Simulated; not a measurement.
**NaHg2, one cell by several methods**

```
Na Hg
1.0
     4.97871    0.00000    0.00000
    -2.48935    4.31169    0.00000
     0.00000    0.00000    3.23040
Na Hg
1 2
Direct
  0.00000 0.00000 0.00000
  0.33333 0.66667 0.50000
  0.66667 0.33333 0.50000
```

Atom numbers follow the list: Na1, Hg2, Hg3.

The conventional cell has a = 4.979 Å, b = 4.979 Å, c = 3.230 Å, α = 90.00°, β = 90.00°, γ = 120.00°. Na (atom 1) has 2 Na at 3.23 Å and 12 Hg at 3.30 Å as nearest neighbours. Around Hg (atom 2) lie 5 Hg at 2.87 to 3.23 Å and 6 Na at 3.30 Å.

The cell is COD entry 2310236, as deposited and not checked against the literature; nothing was relaxed. The listed cell was then made from it by scaling, straining or moving an atom.

Spin–orbit coupling is left out, though it moves levels of the heavy atoms by tenths of an eV or more.

Levels of theory: DFT, PBEsol, PAW with the program's default frozen-core files, scalar-relativistic; DFT, PBEsol, all-electron LAPW, scalar-relativistic.

For PAW: a Γ-centred 8×8×10 k mesh, Fermi–Dirac smearing of 0.05 eV, cutoff 420 eV, no spin polarisation; the PAW files were made with PBE, and the program remakes their frozen cores for this functional. LAPW targets a basis error of 1 meV/atom. The runs share mesh, smearing and spin set-up. Plane-wave (PAW) pressures include the program's estimate of the Pulay term.

Stress and pressure are positive in compression.

The change that made this cell: equal xx and yy strain of -1 %.

PAW results:

```json
{"quantity": "pressure (GPa)", "PAW": "0.56"}
{"quantity": "stress xx (GPa)", "PAW": "0.78"}
{"quantity": "stress zz (GPa)", "PAW": "0.12"}
```

Task: What does all-electron LAPW give for the same quantities?

Result: 
```tsv
quantity	LAPW
pressure (GPa)	0.56
stress xx (GPa)	0.78
stress zz (GPa)	0.11
```

Of two timed runs behind this (inputs of 3 atoms), the shorter needed 8.4 s of wall time and the longer 75 s, on one thread of Arm Neoverse V1. Launch command: `dft run input.yaml --threads 1 --pin off --max-ram 4096MiB --backend cpu --events-out ev --progress --plain --runs-dir out`. The hosts were shared, so the times are rough. The program was a development build.
